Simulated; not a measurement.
Input and command of a plane-wave DFT calculation:

```yaml
crystal:
  lattice:
    - [2.6544546573, 0.0, 0.0]
    - [0.0, 2.6544546573, 0.0]
    - [0.0, 0.0, 8.2132163657]
  atoms:
    - { symbol: Ti, position: [0.0, 0.5, 0.6141416467] }
    - { symbol: Ti, position: [0.5, 0.0, 0.3858583533] }
    - { symbol: Cd, position: [0.0, 0.5, 0.1298647291] }
    - { symbol: Cd, position: [0.5, 0.0, 0.8701352709] }
basis:
  ecutwfc: 500
kpoints:
  mp_grid: { grid: [16, 16, 6] }
hamiltonian:
  xc: r2scan
scf:
  occupations: { method: gaussian, width: 0.1 }
output:
  forces: true
  stress: true
  eigenvalues: true
relax:
  adjacent_minimum: "off"
  f_tol: 0.008
  max_steps: 50
  cell: { stress_tol: 0.08, p_target: 50.0 }
```

```bash
dft run input.yaml --threads 1 --pin off --max-ram 2560MiB --backend cpu --events-out ev --progress --plain --runs-dir out
```

Processor: Arm Neoverse V2, 1 thread, on a host shared with other jobs.

**Question.** How long does it run, and how much memory does it take?

**Answer.** About 4.6 min on 1 thread of Arm Neoverse V2, with other jobs on the host, peak memory 0.72 GiB. It solves 39 bands at 180 k points (the mesh reduced by symmetry) with about 1441 plane waves (on the last cell), in 46 SCF iterations over 7 ionic steps.
